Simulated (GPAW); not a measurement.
# SnS2 (Berndtite-2T) (P-3m1) in GPAW: further runs, part 2 of 2

GPAW 26.7.0. The steps go on from the part before.

**3. Band structure, WC, spin-orbit coupling, no magnetisation**

File run.py:

```python
import numpy as np
from ase.dft.bandgap import bandgap
from ase.io import read, write
from ase.units import GPa
from gpaw import GPAW, PW, setup_paths
from gpaw.spinorbit import soc_eigenstates

setup_paths.insert(0, '.')

atoms = read('SnS2.cif')

calc = GPAW(mode=PW(600),
            xc='WC',
            kpts={'size': (6, 6, 3), 'gamma': True},
            occupations={'name': 'fermi-dirac', 'width': 0.05},
            nbands=24,
            convergence={'density': 1e-05, 'energy': 1e-05},
            maxiter=150,
            txt='gpaw.txt')
atoms.calc = calc
energy = atoms.get_potential_energy()
forces = atoms.get_forces()
stress = atoms.get_stress()
calc.write('gs.gpw')
write('result.traj', atoms)
print(f'Energy: {energy:.6f} eV')
print('Forces (eV/A):')
print(forces.round(4))
print('Stress (GPa):', (stress / GPa).round(3))
print('Fermi level:', round(calc.get_fermi_level(), 4), 'eV')
print(f'Gap: {bandgap(calc)[0]:.4f} eV, direct: {bandgap(calc, direct=True)[0]:.4f} eV')

path = atoms.cell.bandpath('GMKGALHA,LM,KH', npoints=100, eps=1e-4)
bs_calc = calc.fixed_density(kpts=path, symmetry='off', nbands=38,
                             convergence={'bands': 'CBM+6.0', 'eigenstates': 1e-6}, txt='bands.txt')
bs = bs_calc.band_structure()
bs.write('bs.json')
print(f'Gap on the path: {bandgap(bs_calc)[0]:.4f} eV')

soc = soc_eigenstates(bs_calc, theta=0, phi=0)
np.savetxt('soc_bands.dat', soc.eigenvalues(), fmt='%.4f')
mesh = soc_eigenstates('gs.gpw', theta=0, phi=0)
np.savetxt('soc_mesh.dat', mesh.eigenvalues(), fmt='%.4f')
print('Fermi level with spin-orbit coupling:', round(mesh.fermi_level, 4), 'eV')
```

File SnS2.cif:

```cif
data_SnS2
_cell_length_a 3.63900000
_cell_length_b 3.63900000
_cell_length_c 5.86800000
_cell_angle_alpha 90.00000000
_cell_angle_beta 90.00000000
_cell_angle_gamma 120.00000000
_space_group_name_H-M_alt 'P-3m1'
_space_group_name_Hall '-P 3 2"'
_space_group_IT_number 164
loop_
_space_group_symop_operation_xyz
'x,y,z'
'-x,-y,-z'
'-y,x-y,z'
'y,-x+y,-z'
'-x+y,-x,z'
'x-y,x,-z'
'y,x,-z'
'-y,-x,z'
'x-y,-y,-z'
'-x+y,y,z'
'-x,-x+y,-z'
'x,x-y,z'
loop_
_atom_site_label
_atom_site_type_symbol
_atom_site_symmetry_multiplicity
_atom_site_Wyckoff_symbol
_atom_site_fract_x
_atom_site_fract_y
_atom_site_fract_z
_atom_site_occupancy
Sn1 Sn 1 a 0.0000000000 0.0000000000 0.0000000000 1
S1 S 2 d 0.6666666667 0.3333333333 0.7500000000 1
```

Potentials or basis: PAW data sets generated in the run's folder for this functional, pw.

Run with:

```bash
gpaw-setup -f WC S Sn
OMP_NUM_THREADS=1 python run.py
```

gpaw.txt:

```text
__  _  _
 | _ |_)|_||  |
 |__||  | ||/\| - 26.7.0

Input parameters:
  mode=PW(ecut=600.0),
  convergence={'density': 1e-05, 'energy': 1e-05},
  kpts=MonkhorstPack(size=(6, 6, 3), gamma=True),
  maxiter=150,
  nbands=24,
  occupations=Occupations(name='fermi-dirac', width=0.05),
  xc=XC(name='WC')

Diagonalizing LCAO Hamiltonian
Converting LCAO to pw mode

            S

         S

       Sn

Atoms  # Å, Bohr magnetons
|   | symbol |         x |        y |        z |    initial magnetic moments |
|---|--------|-----------|----------|----------|-----------------------------|
| 0 |     Sn |  0.000000 | 0.000000 | 0.000000 | ( 0.0000,  0.0000,  0.0000) |
| 1 |      S |  1.819500 | 1.050489 | 4.401000 | ( 0.0000,  0.0000,  0.0000) |
| 2 |      S | -0.000000 | 2.100978 | 1.467000 | ( 0.0000,  0.0000,  0.0000) |

Unit cell  # Å
| periodic |         x |        y |        z |  lengths |     angles |
|----------|-----------|----------|----------|----------|------------|
|      yes |  3.639000 | 0.000000 | 0.000000 | 3.639000 |  90.000000 |
|      yes | -1.819500 | 3.151466 | 0.000000 | 3.639000 |  90.000000 |
|      yes |  0.000000 | 0.000000 | 5.868000 | 5.868000 | 120.000000 |

Number of symmetries: 12
Symmetry operations  # r_c * U_cc + t_c -> r_c
|    | kind |            matrix            |
|----|------|------------------------------|
|  0 |  σ   |  1, 1, 0,  0,-1, 0,  0, 0, 1 |
|  1 |  S6  |  1, 1, 0, -1, 0, 0,  0, 0,-1 |
|  2 |  E   |  1, 0, 0,  0, 1, 0,  0, 0, 1 |
|  3 |  C2  |  1, 0, 0, -1,-1, 0,  0, 0,-1 |
|  4 |  C2  |  0, 1, 0,  1, 0, 0,  0, 0,-1 |
|  5 |  C3  |  0, 1, 0, -1,-1, 0,  0, 0, 1 |
|  6 |  S6  |  0,-1, 0,  1, 1, 0,  0, 0,-1 |
|  7 |  σ   |  0,-1, 0, -1, 0, 0,  0, 0, 1 |
|  8 |  σ   | -1, 0, 0,  1, 1, 0,  0, 0, 1 |
|  9 |  i   | -1, 0, 0,  0,-1, 0,  0, 0,-1 |
| 10 |  C3  | -1,-1, 0,  1, 0, 0,  0, 0, 1 |
| 11 |  C2  | -1,-1, 0,  0, 1, 0,  0, 0,-1 |

BZ-sampling:
  Number of BZ points: 108
  Number of IBZ points: 17

  Monkhorst-Pack size: [6, 6, 3]
  Monkhorst-Pack shift: [0.08333333333333333, 0.08333333333333333, 0.0]

K-points  # in reciprocal-cell coordinates
|     |                                coordinates |     weight |
|-----|--------------------------------------------|------------|
|   0 | (  0.00000000,   0.00000000,   0.00000000) | 0.00925926 |
|   1 | (  0.00000000,   0.00000000,   0.33333333) | 0.01851852 |
|   2 | (  0.16666667,   0.00000000,  -0.33333333) | 0.05555556 |
|   3 | (  0.16666667,   0.00000000,   0.00000000) | 0.05555556 |
|   4 | (  0.16666667,   0.00000000,   0.33333333) | 0.05555556 |
|   5 | (  0.33333333,  -0.16666667,   0.00000000) | 0.05555556 |
|   6 | (  0.33333333,  -0.16666667,   0.33333333) | 0.11111111 |
|   7 | (  0.33333333,   0.00000000,  -0.33333333) | 0.05555556 |
|   8 | (  0.33333333,   0.00000000,   0.00000000) | 0.05555556 |
|   9 | (  0.33333333,   0.00000000,   0.33333333) | 0.05555556 |
| ... |                                            |            |
|  16 | (  0.50000000,   0.50000000,   0.33333333) | 0.05555556 |

Plane wave coefficients: 2297
Cutoff: 600.0 eV

Spin-components: 1 (collinear spins)
Bands:           24
Projectors:      16
Spin-degeneracy: 2
Datatype:        complex128

Parallelization:
  kpt:    1
  domain: 1
  band:   1

Density:
  Valence electrons: 26.0
  Components: 1
  Grid points: [21 21 35]
  Charge: 0.0  # |e|

Potential:
  Grid points: [21 21 35]

species:
  Sn:
    name:    Tin
    Z:       50.0
    valence: 14
    core:    36
    charge:  0.0  # [|e|]
    compensation charges:
      type: gauss
      rc: 0.38  # [Å]
      lmax: 2
    cutoffs:
      filter: 2.23  # [Å]
      core: 2.35  # [Å]
    projectors
    | kind |    occ | energy [eV] | rcut [Å] |
    |------|--------|-------------|----------|
    |   5s |  2.000 |     -10.598 |    1.201 |
    |   5p |  2.000 |      -3.707 |    1.270 |
    |   4d | 10.000 |     -25.774 |    1.185 |
    |    s |        |      16.614 |    1.201 |
    |    p |        |      23.504 |    1.270 |
    |    d |        |       1.438 |    1.185 |

    Using partial waves for Sn as LCAO basis

  S:
    name:    Sulfur
    Z:       16.0
    valence: 6
    core:    10
    charge:  0.0  # [|e|]
    compensation charges:
      type: gauss
      rc: 0.24  # [Å]
      lmax: 2
    cutoffs:
      filter: 1.77  # [Å]
      core: 1.66  # [Å]
    projectors
    | kind |    occ | energy [eV] | rcut [Å] |
    |------|--------|-------------|----------|
    |   3s |  2.000 |     -17.205 |    0.974 |
    |   3p |  4.000 |      -6.981 |    0.979 |
    |    s |        |      10.007 |    0.974 |
    |    p |        |      20.231 |    0.979 |
    |    d |        |       0.000 |    0.900 |

    Using partial waves for S as LCAO basis

Reference energy: -189691.283726  # eV

eigensolver:
  PPCG
  Converge bands: occupied
  niter=2

density mixing:
  MSR1-Mixer
  Pratt-step length: 0.05
  Maximum mixing coefficient: 0.75
  Old densities: 10
  SVD Regularization: 0.005
  Good broyden scale: 1.0
  Trust region scale: 1.0
  Backstep threshold: 4.0
  History deletion threshold: 6.0
  Fourier metric: weight=20.0, sigma=0.015

occupation numbers:
  Fermi-Dirac:
    width: 0.0500  # eV

poisson solver:
  ecut: 4800.0  # eV

xc functional:
  name: WC with 2 nearest neighbor stencil

convergence criteria:
- Maximum integral of absolute [dens]ity change: 1e-05 electrons / valence electron
- Maximum [total energy] change in last 3 cyles: 1e-05 eV / valence electron
- Maximum integral of absolute [eigenst]ate change: 4e-08 eV^2 / valence electron
maximum number of iterations: 150

SCF iterations
|iter     | |      energy | eigst |  dens |
|---------|-|-------------|-------|-------|
|iter:   1| |  -14.721965 | +0.14 |       |
|iter:   2| |  -14.636484 | -1.78 | -1.17 |
|iter:   3| |  -14.323330 | -1.68 | -1.21 |
|iter:   4| |  -14.291075 | -2.51 | -1.66 |
|iter:   5| |  -14.290183 | -4.06 | -2.06 |
|iter:   6| |  -14.289732 | -4.11 | -2.39 |
|iter:   7| |  -14.289735 | -5.80 | -3.42 |
|iter:   8| |  -14.289736c| -6.94 | -3.97 |
|iter:   9| |  -14.289736c| -8.04c| -4.56 |
|iter:  10| |  -14.289736c| -8.60c| -5.39c|

Converged in 10 steps
Energy contributions relative to reference atoms: (reference = -189691.283726)

Energy contributions:
  Kinetic:          20.259423
  Coulomb:         -18.634446
  Zero:              0.098756
  External:          0.000000
  Xc:              -16.013469
  Entropy:          -0.000000
  Spinorbit:         0.000000
  ----------------------------
  Free energy:     -14.289736
  Extrapolated:    -14.289736

dipole moment: (-6.065020, -10.504922, -19.560064)  # |e|*Ang

Fermi level: 5.347
Eigenvalues  # (at kpt = [0.000, 0.000, 0.000])
| band index |      eig [eV] | occ [0-2] |
|------------|---------------|-----------|
|          0 |       -16.220 |     2.000 |
|        ... |               |           |
|          5 |        -9.221 |     2.000 |
|          6 |        -7.108 |     2.000 |
|          7 |        -1.035 |     2.000 |
|          8 |         4.017 |     2.000 |
|          9 |         4.017 |     2.000 |
|         10 |         4.310 |     2.000 |
[... 8 lines left out ...]
|         19 |        14.098 |     0.000 |
|         20 |        15.152 |     0.000 |
|        ... |               |           |
|         23 |        16.137 |     0.000 |

Gap: 1.340 eV
Transition (v -> c):
  (s=0, k=0, n=12, [0.00, 0.00, 0.00]) -> (s=0, k=16, n=13, [0.50, 0.50, 0.33])
Direct/indirect transitions are different
Direct gap: 1.850 eV
Transition at: (s=0, k=0, n=12, [0.00, 0.00, 0.00])

Forces  # eV/Ang
|        x |        y |        z |
|----------|----------|----------|
| -0.00000 |  0.00000 |  0.00000 |  # Sn   0
|  0.00000 |  0.00000 | -0.07697 |  # S    1
| -0.00000 | -0.00000 |  0.07697 |  # S    2

Stress tensor  # eV/Ang^3
|         x |         y |         z |
|-----------|-----------|-----------|
| -0.006849 |  0.000000 |  0.000000 |
|  0.000000 | -0.006849 |  0.000000 |
|  0.000000 |  0.000000 | -0.007133 |

# Writing to gs.gpw (mode='')
```

Results:

- Free energy: -14.2897 eV
- Pressure: 1.1 GPa
- Largest force: 0.077 eV/Å
- Band gap on the k mesh: 1.33 eV, indirect (least direct gap 1.84 eV)
- Band gap along the path: 1.32 eV, indirect (least direct gap 1.84 eV)

Forces in eV/Å, atoms in the order of the input:
```
Sn   0.000  0.000  0.000
S    0.000  0.000 -0.077
S    0.000  0.000  0.077
```

Levels at the corners of the path, in eV from the valence-band top:
| point | band 22 | band 23 | band 24 | band 25 | band 26 | band 27 | band 28 | band 29 | band 30 | band 31 |
| --- | --- | --- | --- | --- | --- | --- | --- | --- | --- | --- |
| Γ | -0.41 | -0.37 | -0.37 | -0.01 | -0.01 | 1.83 | 1.83 | 3.45 | 3.45 | 5.12 |
| M | -2.60 | -1.10 | -1.10 | -0.32 | -0.32 | 1.63 | 1.63 | 4.30 | 4.30 | 5.78 |
| K | -3.29 | -1.48 | -1.48 | -1.47 | -1.47 | 1.94 | 1.94 | 6.74 | 6.74 | 6.99 |
| Γ | -0.41 | -0.37 | -0.37 | -0.01 | -0.01 | 1.83 | 1.83 | 3.45 | 3.45 | 5.12 |
| A | -0.70 | -0.27 | -0.27 | -0.23 | -0.23 | 3.03 | 3.03 | 3.51 | 3.51 | 4.87 |
| L | -1.86 | -0.78 | -0.78 | -0.68 | -0.68 | 1.40 | 1.40 | 4.51 | 4.51 | 5.39 |
| H | -3.68 | -0.38 | -0.38 | -0.37 | -0.37 | 3.02 | 3.02 | 5.10 | 5.10 | 5.33 |
| A | -0.70 | -0.27 | -0.27 | -0.23 | -0.23 | 3.03 | 3.03 | 3.51 | 3.51 | 4.87 |
| L | -1.86 | -0.78 | -0.78 | -0.68 | -0.68 | 1.40 | 1.40 | 4.51 | 4.51 | 5.39 |
| M | -2.60 | -1.10 | -1.10 | -0.32 | -0.32 | 1.63 | 1.63 | 4.30 | 4.30 | 5.78 |
| K | -3.29 | -1.48 | -1.48 | -1.47 | -1.47 | 1.94 | 1.94 | 6.74 | 6.74 | 6.99 |
| H | -3.68 | -0.38 | -0.38 | -0.37 | -0.37 | 3.02 | 3.02 | 5.10 | 5.10 | 5.33 |

Caveat: spin-orbit coupling was added after a scalar SCF, so levels and gaps hold it while energy, forces, pressure and moments don't; this program's spin-orbit splittings come out too wide for heavy elements; this functional lacks dispersion, which binds the layers, so the pressure and a relaxed spacing across them are unreliable.
